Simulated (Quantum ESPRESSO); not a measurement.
The system is AgBr.

```xyz
2
Lattice="3.6041 0.0000 0.0000 0.0000 3.6041 0.0000 0.0000 0.0000 3.6041" Properties=species:S:1:pos:R:3 pbc="T T T"
Ag    0.0000    0.0000    0.0000
Br    1.8020    1.8020    1.8020
```

Measurements of this composition are mostly on another form, of space group No. 225.

* Program: Quantum ESPRESSO 7.5
* Task: single point
* Functional: PBE
* Potentials or basis: SSSP 1.3 efficiency PBE
* Cutoff: 816 eV
* Density cutoff: 5987 eV
* k mesh: 7 × 7 × 7
* Occupations: fermi-dirac, width 0.05 eV
* Spin: no spin polarisation

On this cell: pressure -0.3 GPa; band gap on the k mesh 0.18 eV, indirect (least direct gap 1.40 eV).

The same run follows on a disturbed copy (atoms moved at random, drawn with an rms of 0.05 Å):

```
Ag Br
1.0
     3.60407    0.00000    0.00000
     0.00000    3.60407    0.00000
     0.00000    0.00000    3.60407
Ag Br
1 1
Direct
  0.01187 0.00423 0.01404
  0.48701 0.50496 0.48911
```

Question: What changes?

Answer: The energy moves by -0.1 meV/atom; pressure -0.1 GPa; band gap on the k mesh 0.19 eV, indirect (least direct gap 1.38 eV).

Stress tensor (GPa, compression positive):
```
-0.12  0.00  0.09
 0.00 -0.09  0.00
 0.09  0.00 -0.12
```

Caveats: an odd mesh through Γ misses points on the zone boundary, where band edges often lie.

Time and hardware: of two timed runs behind this (PBE single point; inputs of 2 atoms), the shorter needed 9.3 s of wall time and the longer 42 s, on one thread of AMD EPYC 9R45 (Zen 5). Launch command of the longer: `OMP_NUM_THREADS=1 pw.x -in pw.in > pw.out`. The hosts were shared, so the times are rough.
